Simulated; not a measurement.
Crystal: HfTe2.

```
Hf Te
1.0
     3.99240    0.00000    0.00000
    -1.99620    3.45752    0.00000
     0.00000    0.00000    7.03236
Hf Te
1 2
Direct
  0.00000 0.00000 0.00000
  0.66667 0.33333 0.75270
  0.33333 0.66667 0.24730
```

The cell is a database's computed one.

| Item | Value |
| --- | --- |
| Program | unnamed code |
| Task | relaxation of cell and atoms |
| Functional | RPBE |
| Dispersion | D4 |
| Potentials or basis | built-in PAW |
| Cutoff | 420 eV (not typed: the program's choice for these potentials) |
| k mesh | 8 × 8 × 4 |
| Occupations | fermi-dirac, width 0.05 eV |
| Spin | no spin polarisation |

At the start: volume 32.36 Å³/atom.

Question: How do energy, volume and symmetry change on relaxing?

Answer: It ends after 6 steps and the volume is 28.47 Å³/atom (-12.0 %); space group P-3m1 (No. 164, to 0.05 Å).

The path:
```
step  energy change (eV)  largest force (eV/Å)  volume (Å³)
   1              0.0000                0.3034        97.07
   2             -0.0732                0.4716        87.39
   3             -0.1130                0.1762        86.46
   4             -0.1200                0.0330        84.56
   5             -0.1215                0.0055        85.40
   6             -0.1196                0.0061        85.40
```

Final structure:
```
Hf Te
1.0
     3.88719    0.00000    0.00000
    -1.94360    3.36641    0.00000
     0.00000    0.00000    6.52589
Hf Te
1 2
Direct
  0.00000 0.00000 0.00000
  0.66667 0.33333 0.72519
  0.33333 0.66667 0.27481
```

Caveat: the plane-wave basis is chosen anew once the cell has moved, so the energies of steps on either side of that aren't comparable; the PAW data sets come from PBE, with cores solved anew for the run's functional, which leaves a small shift of forces and pressure.

Time and hardware: the RPBE+D4 cell relaxation behind this (3 atoms in its input) took 39 s of wall time on 2 threads of Intel Xeon at 2.5 GHz (Skylake/Cascade Lake), with a peak memory of 0.48 GiB. Launch command: `dft run input.yaml --threads 2 --pin off --max-ram 5632MiB --backend cpu --events-out ev --progress --plain --runs-dir out`. The host was shared, so the time is rough. The program was a development build.
